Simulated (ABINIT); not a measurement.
Input of an ABINIT 10.8.3 (patched build) run:

The input run.abi:

```
# Pseudopotentials
pp_dirpath "./"
pseudos "Sm.GGA_PBE-JTH.xml, S.GGA_PBE-JTH.xml"

# Structure
acell 7.857080365 7.857080365 7.857080365
rprim
     0.0000000000     0.7071067812     0.7071067812
     0.7071067812     0.0000000000     0.7071067812
     0.7071067812     0.7071067812     0.0000000000
ntypat 2
znucl 62 16
natom 2
typat 1 2
xred
     0.5000000000     0.5000000000     0.5000000000
     0.0000000000     0.0000000000     0.0000000000

# Plane-wave basis
ecut 15.0
pawecutdg 30.0
pawxcdev 0

# k points
kptopt 1
ngkpt 6 6 6
nshiftk 1
shiftk 0.0 0.0 0.0

# Exchange and correlation
ixc -116133

# Bands and occupations
nband 20
occopt 3
tsmear 0.05 eV

# Spin
nsppol 2
spinat
     0.0000000000     0.0000000000     5.0000000000
     0.0000000000     0.0000000000     0.0000000000

# SCF cycle
nstep 100
tolvrs 1.0e-9

# Output
iomode 3
prtwf 0
prtden 0
prteig 0
prtebands 0
prtvol 2
```

Potentials or basis: JTH PAW PBE v2.0.

Launch:

```bash
$ mpirun --bind-to none -np 4 abinit run.abi > log 2>&1
```

Estimate the site moments.

Sm +0.88; S -0.00 μB.

Predict the band gap on the k mesh.

none (metal or under the smearing width).

Estimate the net moment.

0.88 μB per cell.

Caveat: the magnetic or orbital state may not be the lowest; spin-orbit coupling is left out, which moves the levels of the heavy elements; the moment fell far below its start of 5 μB, so a state of higher moment may lie lower in energy; without U or exact exchange the f levels are misplaced, which can close gaps and shift moments and volumes. With open d or f shells a metallic result of PBEsol can be an artefact of self-interaction; +U or a hybrid may open a gap.

Timing: the PBEsol single point behind this (2 atoms in its input) needed 48 s of wall time on 4 MPI ranks of Arm Neoverse V1. The host was shared with other jobs.
